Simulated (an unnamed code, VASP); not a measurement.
**NbH2 in VASP and in the unnamed code**

```
Nb H
1.0
     0.00000    2.31152    2.31152
     2.31152    0.00000    2.31152
     2.31152    2.31152    0.00000
Nb H
1 2
Cartesian
  0.0000 0.0000 0.0000
  3.4673 3.4673 3.4673
  1.1558 1.1558 1.1558
```

Change from the starting cell: volume scaled by 1.04.

Alike in both runs: task single point; functional PBE; k mesh 10 × 10 × 10; occupations fermi-dirac, width 0.05 eV; no spin polarisation.

|  | VASP | unnamed code |
| --- | --- | --- |
| version | VASP 6.6.1 | unnamed code |
| potentials or method | VASP PAW PBE potentials, release 64 (Nb_sv, H) | unnamed-code PAW |
| plane-wave cutoff (eV) | 520 | 420 |
| valence electrons in the cell | 15 | 15 |

|  | VASP | unnamed code | unnamed code less VASP |
| --- | --- | --- | --- |
| gap on the k mesh at the Fermi level (eV) | none | none | - |
| pressure (GPa) | -7.2 | -6.8 | +0.42 |

A gap of «none» marks a metal or a gap that the smearing closes.

Run times:

- unnamed code: 1.2 s of wall time on 2 threads of an Arm Neoverse N1, started by `dft run input.yaml --threads 2 --pin off --max-ram 5120MiB --backend cpu --events-out ev --progress --plain --runs-dir out`.

Each run was timed once on a host shared with other jobs, which can slow it. A run may also have computed things that aren't shown. The unnamed code was a development build. These times show the scale of the cost.
